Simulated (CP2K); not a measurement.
**AlPt3 under changes of volume**

One of the cells (14.715 Å³/atom); the others are scaled copies at fixed shape and fractional positions:

```xyz
4
Lattice="3.8899 0.0000 0.0000 0.0000 3.8899 0.0000 0.0000 0.0000 3.8899" Properties=species:S:1:pos:R:3 pbc="T T T"
Pt    1.9450    0.0000    1.9450
Pt    1.9450    1.9450    0.0000
Pt    0.0000    1.9450    1.9450
Al    0.0000    0.0000    0.0000
```

The cell comes from a database or a generator and needn't be the stable form of this composition.

| Item | Value |
| --- | --- |
| Program | CP2K 2026.2 |
| Functional | PBEsol |
| Potentials or basis | POTENTIAL_UZH Pt GTH-PBE-q18, Al GTH-PBE-q3; TZVP-MOLOPT-PBE-GTH basis |
| Density cutoff | 6123 eV |
| k mesh | 7 × 7 × 7 |
| Occupations | fermi-dirac, width 0.01 eV |
| Spin | no spin polarisation |

| volume (Å³/atom) | energy over the lowest point (meV/atom) | pressure (GPa) |
| --- | --- | --- |
| 13.832 | ? | ? |
| 14.127 | 10.45 | 8.5 |
| 14.421 | 0.21 | 2.7 |
| 14.715 | 0.00 | -2.4 |
| 15.009 | 8.72 | -7.0 |
| 15.304 | 25.39 | -11.1 |
| 15.598 | 49.12 | -14.7 |

Question: What does the run at 13.832 Å³/atom give?

Answer: Energy over the lowest point 31.97 meV/atom; pressure 15.1 GPa.

Worked out: A Birch-Murnaghan fit of order 3 (a polynomial in V^(-2/3)) to the other rows has its minimum at 14.57 Å³/atom with B0 = V·E''(V) = 254 GPa and B' = 4.8. It gives 32.04 meV/atom at 13.832 Å³/atom, against the run's 31.97, and -dE/dV = 15.1 GPa, against 15.1.

Energies are extrapolated to zero smearing.

Caveats: the potentials were made for another functional, which shifts forces and pressure; the basis of atomic orbitals isn't converged, which shifts pressures, moduli and gaps.

Timing: 7 timed runs behind this (PBEsol single point; inputs of 4 atoms) took 63 s to 1.9 min of wall time each (median 1.7 min), on 2 MPI ranks of AMD EPYC 7571. Launch command: `OMP_NUM_THREADS=1 mpirun -n 2 cp2k.psmp -i alpt3_eos.inp -o alpt3_eos.out`. The hosts were shared, so the times are rough.
